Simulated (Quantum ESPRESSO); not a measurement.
**AlAs: phonons with BLYP**

**Measured values to compare with.**

From a printed reference work, textbook, for a bulk crystal of AlAs: high-frequency dielectric constant 8.16.

AlAs:

```
CELL_PARAMETERS angstrom
0.00000 2.83040 2.83040
2.83040 0.00000 2.83040
2.83040 2.83040 0.00000
ATOMIC_POSITIONS crystal
As 0.75000 0.75000 0.75000
Al 0.00000 0.00000 0.00000
```

```
Program             : Quantum ESPRESSO 7.5
Task                : phonons
Functional          : BLYP
Potentials or basis : PseudoDojo 0.4.1 SR PBE standard
Cutoff              : 1143 eV
Density cutoff      : 4572 eV
k mesh              : 6 × 6 × 6, shifted
Occupations         : fermi-dirac, width 0.05 eV
Spin                : no spin polarisation
Mixing beta         : 0.5
Most SCF iterations : 120
SCF threshold       : 4e-10 Ry
```

The relaxed volume is 24.34 Å³/atom. The relaxed cell is a = 4.099 Å, b = 4.099 Å, c = 4.099 Å, α = 60.00°, β = 60.00°, γ = 60.00°. The space group after relaxing (to 0.05 Å) is F-43m (No. 216) and the pressure after relaxing is 0.1 GPa. The electronic dielectric tensor (diagonal) is 9.22. The born charges (mean of the diagonal) is As -2.22; Al +2.22 e, the highest phonon frequency at Γ, LO-TO splitting left out is 332 cm⁻¹ and the static dielectric tensor (diagonal) is 11.48.

Step by step:
```csv
step,energy change (eV),largest force (eV/Å),pressure (GPa),volume (Å³)
1,0.0000,0.0000,5.12,45.35
2,-0.0305,0.0000,3.10,46.54
3,-0.0479,0.0000,1.10,47.88
4,-0.0506,0.0000,0.05,48.65
5,-0.0506,0.0000,0.00,48.69
```

Final structure:
```xyz
2
Lattice="0.0000 2.8982 2.8982 2.8982 0.0000 2.8982 2.8982 2.8982 0.0000" Properties=species:S:1:pos:R:3 pbc="T T T"
As    4.3473    4.3473    4.3473
Al    0.0000    0.0000    0.0000
```

Levels at points of the mesh, in eV from the valence-band top:
```tsv
k point	band 5	band 6	band 7	band 8	band 9	band 10	band 11	band 12	band 13	band 14
(0.08, 0.08, 0.08)	-34.04	-11.35	-0.71	0.00	0.00	2.22	4.49	4.53	4.53	8.84
```

Phonon frequencies in cm⁻¹ (negative: imaginary):
```csv
q point,frequencies
"(0.000, 0.000, 0.000)",3 3 3 332 332 332
```

Electronic dielectric tensor:
```
9.22 0.00 0.00
0.00 9.22 0.00
0.00 0.00 9.22
```

Born effective charge tensors (e):
atom 1, As
```
-2.22  0.00  0.00
 0.00 -2.22  0.00
 0.00  0.00 -2.22
```
atom 2, Al
```
2.22 0.00 0.00
0.00 2.22 0.00
0.00 0.00 2.22
```

Optical modes at Γ, degenerate ones joined, polar ones without the macroscopic field:
```tsv
cm⁻¹	components	symmetry	active in	IR intensity, summed ((D/Å)²/amu)
332	3	T2	IR and Raman	17.15
```

Zone-centre frequencies without and with the macroscopic field along z (cm⁻¹):
|  | optical modes in rising order |
| --- | --- |
| without | 332 332 332 |
| with the field | 332 332 371 |

Static dielectric tensor, electrons and zone-centre modes:
```
11.48  0.00  0.00
 0.00 11.48  0.00
 0.00  0.00 11.48
```

It took 7.6 min on 1 thread of Intel(R) Xeon(R) 6975P-C (Granite Rapids), on a shared host, peak memory 0.1 GiB.

A measured high-frequency dielectric constant of AlAs is 8.16 (a printed reference work, textbook); the calculated 9.22 misses it by +12.9 %.

Caveat: the potentials were made for another functional, which shifts forces and pressure.
